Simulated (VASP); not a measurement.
PbO (Litharge): single point with LDA

Crystal: PbO (Litharge).

```xyz
4
Lattice="3.9900 0.0000 0.0000 0.0000 3.9900 0.0000 0.0000 0.0000 5.0100" Properties=species:S:1:pos:R:3 pbc="T T T"
Pb    1.9950    0.0000    3.8076
Pb    0.0000    1.9950    1.2024
O     1.9950    1.9950    0.0000
O     0.0000    0.0000    0.0000
```

```json
{
 "Program": "VASP 6.6.1",
 "Task": "single point",
 "Functional": "LDA",
 "Potentials or basis": "VASP PAW LDA potentials, release 64 (Pb_d, O)",
 "Cutoff": "900 eV",
 "k mesh": "10 × 10 × 8",
 "Occupations": "gaussian, width 0.05 eV",
 "Spin": "no spin polarisation",
 "Further INCAR settings": "ADDGRID = False; ALGO = Normal; EDIFF = 1e-08"
}
```

The pressure is -3.3 GPa. The largest force is 0.545 eV/Å. The band gap on the k mesh is 1.09 eV, indirect (least direct gap 2.06 eV).

Forces on the atoms (eV/Å):
```
Pb   0.000  0.000  0.545
Pb   0.000  0.000 -0.545
O    0.000  0.000  0.000
O    0.000  0.000  0.000
```

Stress tensor (GPa, compression positive):
```
-3.40  0.00  0.00
 0.00 -3.40  0.00
 0.00  0.00 -3.21
```

Levels at points of the mesh, in eV from the valence-band top:
```csv
k point,band 16,band 17,band 18,band 19,band 20,band 21,band 22,band 23,band 24
"(0.00, 0.00, 0.00)",-4.21,-1.65,-1.58,-1.58,-0.01,2.35,5.44,5.49,5.49
"(0.50, 0.00, 0.00)",-3.16,-2.94,-2.94,-1.65,-1.65,3.31,3.31,6.52,6.52
"(0.50, 0.50, 0.00)",-3.37,-1.66,-1.66,-0.96,-0.96,1.09,1.09,5.15,5.15
"(0.00, 0.00, 0.50)",-4.04,-1.70,-1.61,-1.61,-0.93,1.88,3.85,3.85,4.17
"(0.50, 0.00, 0.50)",-3.65,-2.90,-2.90,-0.97,-0.97,3.02,3.02,6.17,6.17
"(0.50, 0.50, 0.50)",-3.86,-2.27,-2.27,-0.97,-0.97,3.37,3.37,4.68,4.68
```

It took 9 min on 1 thread of Intel(R) Xeon(R) Platinum 8488C (Sapphire Rapids), with other jobs on the host, peak memory 0.51 GiB.

Caveat: spin-orbit coupling is left out, which as a rule narrows the gap of such compounds by several tenths of an eV. A hybrid or GW would open this gap; LDA tends to underestimate it.
